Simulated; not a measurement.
NbRu: pressure against volume

NbRu, P4/mmm, a = 3.025 Å, c = 3.382 Å. The structure is a COD entry; whether it is the stable form wasn't checked. The program: PBEsol, PAW, 420 eV, Γ-centred 14×14×12 mesh on 2 atoms, Gaussian smearing 0.10 eV; no spin polarisation. Shape and atoms are relaxed at each volume; pressure is positive in compression.

```tsv
V (Å³/atom)	P (GPa)
13.622	?
14.086	29.30
14.551	18.00
15.015	8.30
15.479	-0.01
15.944	-7.10
16.408	-13.15
17.027	-19.83
```

Q: Take V0 = 15.479 Å³/atom, count pressures from its P0 = -0.01 GPa, fit the third-order Birch–Murnaghan form to the other rows, and predict the missing pressure.

A: With the Eulerian strain f = ½[(V0/V)^(2/3) − 1] and y = (P − P0)/[3f(1 + 2f)^(5/2)], the form is the line y = B0 + 1.5 B0 (B0′ − 4) f. Rows (f, y): 0.03244, 257.4; 0.02104, 257.4; 0.01025, 256.9; -0.00977, 254.1; -0.01906, 253.2; -0.03078, 251.6. Means f = 0.0006867, y = 255.10; Σ(Δf)² = 0.003003, ΣΔfΔy = 0.2952; the slope is their ratio. y = 255.0 + 98.28 f GPa, so B0 = 255.0 GPa and B0′ = 4 + 2 × (98.28)/(3 × 255.0) = 4.26. At V = 13.622, f = 0.04447, y = 259.37 and P = 42.81 GPa. The run gave 42.53 GPa, so the fit is 0.28 GPa too high, a small miss on the scale of the series.

Wall time of the runs with 2 atoms in the input, where recorded: PBEsol fixed-volume relaxation (7 runs), 18 to 24 s each on one thread of Arm Neoverse V1; PBEsol cell relaxation, 37 s on one thread of Arm Neoverse V2. This isn't a like-for-like benchmark. The hosts were shared with other jobs. The program was a development build.
